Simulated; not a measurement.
**TiS2: convergence with ecutfock ratio**

Input of the first run (ecutfock ratio 1); the others differ in this setting and in those tied to it:

Contents of input.yaml:

```yaml
crystal:
  lattice:
    - [3.412, 0.0, 0.0]
    - [-1.706, 2.9548786777, 0.0]
    - [0.0, 0.0, 5.695]
  atoms:
    - { symbol: Ti, position: [0.0, 0.0, 0.0] }
    - { symbol: S, position: [0.6666666667, 0.3333333333, 0.75] }
    - { symbol: S, position: [0.3333333333, 0.6666666667, 0.25] }
hamiltonian:
  xc: hse06
  pseudopotentials: { kind: paw }
kpoints:
  mp_grid: { grid: [5, 5, 3] }
scf:
  occupations: { method: fermi_dirac, width: 0.1 }
  exx: { ecutfock_ratio: 1 }
output:
  forces: true
  stress: true
  eigenvalues: true
```

Potentials or basis: built-in PAW.

Command:

```console
$ dft run input.yaml --threads 2 --pin off --max-ram 5632MiB --backend cpu --events-out ev --progress --plain --runs-dir out
```

Hardware: 2 threads of Intel(R) Xeon(R) Processor @ 2.50GHz (Skylake/Cascade Lake), on a shared host.

Q: The values tried are 1, 2, 3, 4, loosest first. From which on does the energy stay within 1 meV/atom of the tightest run that finished?

A: From 2 on.

```tsv
ecutfock ratio	energy less the tightest run, at zero smearing (meV/atom)	SCF cycles	CPU time (s)	peak memory (GiB)
1	2.89	28	59	0.74
2	-0.01	28	71	0.86
3	0.00	28	75	0.9
4	0.00	28	77	0.93
```

The tightest run that finished is the yardstick and may itself not be fully converged.

Caveat, for the tightest run too: the k mesh is coarse (spacing up to 0.43 Å⁻¹), so the values aren't converged, least of all with exact exchange; odd divisions of the mesh miss points on the zone boundary, where band edges often lie, so the gap on the mesh can be too wide.
